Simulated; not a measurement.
Does relaxation matter for the field gradients of KY₃F₁₀?

Start: a measured structure from the Crystallography Open Database (COD), atoms as given.

Space group Fm-3m (No. 225); a = 11.5439 Å.

| site | Wyckoff | site symmetry | x | y | z |
| --- | --- | --- | --- | --- | --- |
| K | 8c | -43m | 0.7500 | 0.7500 | 0.7500 |
| Y | 24e | 4m.m | 0.7592 | 0.5000 | 0.5000 |
| F9 | 32f | .3m | 0.8879 | 0.8879 | 0.8879 |
| F17 | 48i | m.m2 | 0.5000 | 0.6659 | 0.6659 |

One atom of each set is listed; the run and its k-mesh use a cell of 28 atoms with edges of 8.16, 8.16, 8.16 Å.

Computed with an electronic-structure code: DFT, PBE, plane waves and PAW, scalar-relativistic, 420 eV cutoff, Γ-centred 4×4×4 k-points, Fermi–Dirac smearing 0.02 eV.

The largest force at the start is 0.15 eV/Å. Relaxing the ions at fixed cell moves them by 0.008 Å at most (atom 11, F) and 0.005 Å rms.

| site | moved (Å) | first shell before | first shell after | V_zz before (10²¹ V/m²) | η before |
| --- | --- | --- | --- | --- | --- |
| Y | 0.005 | 8 F at 2.20–2.36 Å | 8 F at 2.20–2.36 Å | 4.12 | 0.00 |
| F9 | 0.008 | 3 Y at 2.36 Å, 1 K at 2.76 Å | 3 Y at 2.36 Å, 1 K at 2.75 Å | -2.23 | 0.00 |
| F17 | 0.001 | 2 Y at 2.20 Å, angle 149° | 2 Y at 2.20 Å, angle 149° | 5.12 | 0.31 |

(1) How do the gradients change?

## Answers

(1) 

```tsv
site	V_zz after	η after	change of V_zz
Y	4.17	0.00	+0.05
F9	-2.13	0.00	+0.10
F17	5.19	0.31	+0.07
```

The largest change of V_zz is on F9, from -2.23 to -2.13. In per cent, |V_zz| changes by +1 on Y, -4 to +1 on F (all sites that start above 0.5). Sites without a gradient aren't listed.

Without spin–orbit coupling (the program notes it for Y) the gradients can shift by some per cent, and by up to a factor of two, as the program warns.

Timing: of two timed runs behind this (inputs of 28 atoms), the shorter took 41 s of wall time and the longer 72 s, on one thread of Intel Xeon Platinum 8259CL (Skylake/Cascade Lake). Launch command: `dft run input.yaml --threads 1 --pin off --max-ram 3072MiB --backend cpu --events-out ev --progress --plain --runs-dir out`. The hosts were shared, and the program was a development build.
